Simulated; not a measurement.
A (001) slab of MnIr (P4/mmm (No. 123)), 8 planes, outer planes Ir (top) and Mn (bottom), with 8 atoms (Mn4Ir4) in a surface cell of A = 7.738 Å², as cut from the bulk:

```
CELL_PARAMETERS angstrom
2.78167 0.00000 0.00000
0.00000 2.78167 0.00000
0.00000 0.00000 27.33837
ATOMIC_POSITIONS crystal
Mn 0.50000 0.50000 0.27434
Ir 0.00000 0.00000 0.33881
Mn 0.50000 0.50000 0.40329
Ir 0.00000 0.00000 0.46776
Mn 0.50000 0.50000 0.53224
Ir 0.00000 0.00000 0.59671
Mn 0.50000 0.50000 0.66119
Ir 0.00000 0.00000 0.72566
```

Theory: DFT PBE, scalar-relativistic, plane waves, PAW. Plane waves to 420 eV, a k mesh through Γ of 12×12×1 on the computed 8-atom cell and Gaussian smearing (0.10 eV); collinear spin from starting moments 3.14 0 3.14 0 3.14 0 3.14 0 μB. The cell repeats along c with a dipole correction in the vacuum.

Against the same 8 atoms in the bulk, the slab as cut lies 2.445 eV higher and the relaxed slab 2.345 eV higher.

Question: Work out the surface energy before and after relaxation.

Answer: The slab has two faces, so γ = (E_slab − N·E_bulk)/(2A), the mean of both. As cut: 2.445/(2 × 7.738) = 0.1580 eV/Å², and 1 eV/Å² = 16.02 J/m², so γ = 2.53 J/m². Relaxed: 2.345/(2 × 7.738) = 0.1515 eV/Å² = 2.43 J/m². Relaxation recovers 4 % of the cost of cutting.

Question: What is the ideal work of this cut, per area?

Answer: Griffith's ideal work is 2γ: 5.06 J/m² if the new faces stay rigid, 4.85 J/m² if they relax. One thickness was run, 8 planes, so γ can still shift with it.

Only parallel moments were tried here.

Wall times, where recorded: PBE single point (2 runs, 2 to 8 atoms), 25 to 89 s each on 2 threads; PBE relaxation (8 atoms), 3.4 min on 2 threads; PBE cell relaxation (2 atoms), 7.9 min on one thread. They ran on various AMD EPYC, Arm Neoverse and Intel Xeon processors. This isn't a like-for-like benchmark. The hosts were shared, and the program was a development build.
